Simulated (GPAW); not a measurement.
NdSb in GPAW: convergence with plane-wave cutoff (eV)

Input of the first run (plane-wave cutoff (eV) 300); the others differ in this setting and in those tied to it:

File run.py:

```python
from ase.dft.bandgap import bandgap
from ase.io import read, write
from ase.units import GPa
from gpaw import GPAW, PW

atoms = read('POSCAR')
atoms.set_initial_magnetic_moments([3.0, 0.0])

calc = GPAW(mode=PW(300),
            xc='PBE',
            kpts={'size': (6, 6, 6), 'gamma': True},
            occupations={'name': 'fermi-dirac', 'width': 0.05},
            nbands=29,
            convergence={'density': 1e-05, 'energy': 1e-05},
            maxiter=100,
            txt='gpaw.txt')
atoms.calc = calc
energy = atoms.get_potential_energy()
forces = atoms.get_forces()
stress = atoms.get_stress()
calc.write('gs.gpw')
write('result.traj', atoms)
print(f'Energy: {energy:.6f} eV')
print('Forces (eV/A):')
print(forces.round(4))
print('Stress (GPa):', (stress / GPa).round(3))
print('Moments:', calc.get_magnetic_moments().round(3))
print('Fermi level:', round(calc.get_fermi_level(), 4), 'eV')
print(f'Gap: {bandgap(calc)[0]:.4f} eV, direct: {bandgap(calc, direct=True)[0]:.4f} eV')
```

File POSCAR:

```
NdSb
1.0
    0.0000000000      3.1690000000      3.1690000000
    3.1690000000      0.0000000000      3.1690000000
    3.1690000000      3.1690000000      0.0000000000
Nd Sb
1 1
Direct
    0.0000000000      0.0000000000      0.0000000000
    0.5000000000      0.5000000000      0.5000000000
```

Potentials or basis: GPAW PAW data sets (gpaw-data 1.2.1), pw.

Launch:

```console
$ OMP_NUM_THREADS=1 python run.py
```

Hardware: 1 thread of Intel(R) Xeon(R) Platinum 8175M CPU @ 2.50GHz (Skylake/Cascade Lake), with other jobs on the host.

| plane-wave cutoff (eV) | energy less the tightest run, at zero smearing (meV/atom) | pressure (GPa) | largest site moment (μB) | SCF cycles | CPU time (s) | peak memory (GiB) |
| --- | --- | --- | --- | --- | --- | --- |
| 300 | 392.44 | -1.95 | 3.08 | 15 | 40 | 0.17 |
| 350 | 226.11 | -1.75 | 3.08 | 15 | 36 | 0.18 |
| 400 | 107.78 | -0.72 | 3.09 | 15 | 58 | 0.19 |
| 500 | 16.93 | 1.30 | 3.10 | 15 | 71 | 0.21 |
| 600 | 8.36 | 1.69 | 3.10 | 15 | 100 | 0.23 |
| 700 | 4.32 | 1.65 | 3.10 | 15 | 89 | 0.25 |
| 800 | 1.65 | 1.74 | 3.10 | 15 | 100 | 0.28 |
| 1000 | 0.81 | 1.74 | 3.10 | 15 | 190 | 0.35 |
| 1200 | 0.00 | 1.76 | 3.10 | 15 | 160 | 0.39 |

Against the tightest run, the energy stays within 1 meV/atom from 1000 on; the pressure stays within 0.1 GPa from 800 on; the largest site moment stays within 0.02 μB from 350 on. The tightest run that finished is the yardstick and may itself not be fully converged.

Caveat, for the tightest run too: one-centre terms of the f shell are cut off; the magnetic or orbital state may not be the lowest; spin-orbit coupling is left out, which moves the levels of the heavy elements; without U or exact exchange the f levels are misplaced, which can close gaps and shift moments and volumes. The state reached can hang on the start; a lower one may exist.
